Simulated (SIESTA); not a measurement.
BeSe:

```
CELL_PARAMETERS angstrom
0.00000 2.53500 2.53500
2.53500 0.00000 2.53500
2.53500 2.53500 0.00000
ATOMIC_POSITIONS crystal
Se 0.75000 0.75000 0.75000
Be 0.00000 0.00000 0.00000
```

Base run:

| Quantity | Value |
| --- | --- |
| Program | SIESTA 5.4.2 |
| Functional | LDA |
| Potentials or basis | PseudoDojo 0.4 standard (LDA files) |
| Basis | DZP (energy shift 0.003 Ry; two zetas on semicore shells) |
| Grid cutoff | 800 Ry |
| Energy shift | 0.003 Ry |
| k mesh | 9 × 9 × 9 |
| Occupations | fermi-dirac, width 0.05 eV |
| Spin | no spin polarisation |

Its results: band gap on the k mesh 2.74 eV, indirect (least direct gap 4.93 eV); pressure 1.5 GPa.

Task: The run is repeated on the same cell with these changes: functional from LDA to PBE; potentials or basis from PseudoDojo 0.4 standard (LDA files) to PseudoDojo 0.4 standard (PBE files). What comes out?

Result: Band gap on the k mesh 2.85 eV, indirect (least direct gap 5.12 eV); pressure 4.5 GPa.

Caveats: short orbitals over semicore shells can move pressures by several GPa; the basis of atomic orbitals isn't converged, which shifts pressures, moduli and gaps.

A k mesh can miss the band edges.

Wall times with 2 atoms in the input: PBE band structure, 33 s on one thread of Arm Neoverse V1; LDA band structure, 66 s on one thread of Intel Xeon at 2.5 GHz (Skylake/Cascade Lake). Launch command: `siesta BeSe.fdf > BeSe.out 2>&1`. This isn't a like-for-like benchmark. The hosts were shared, so the times are rough.
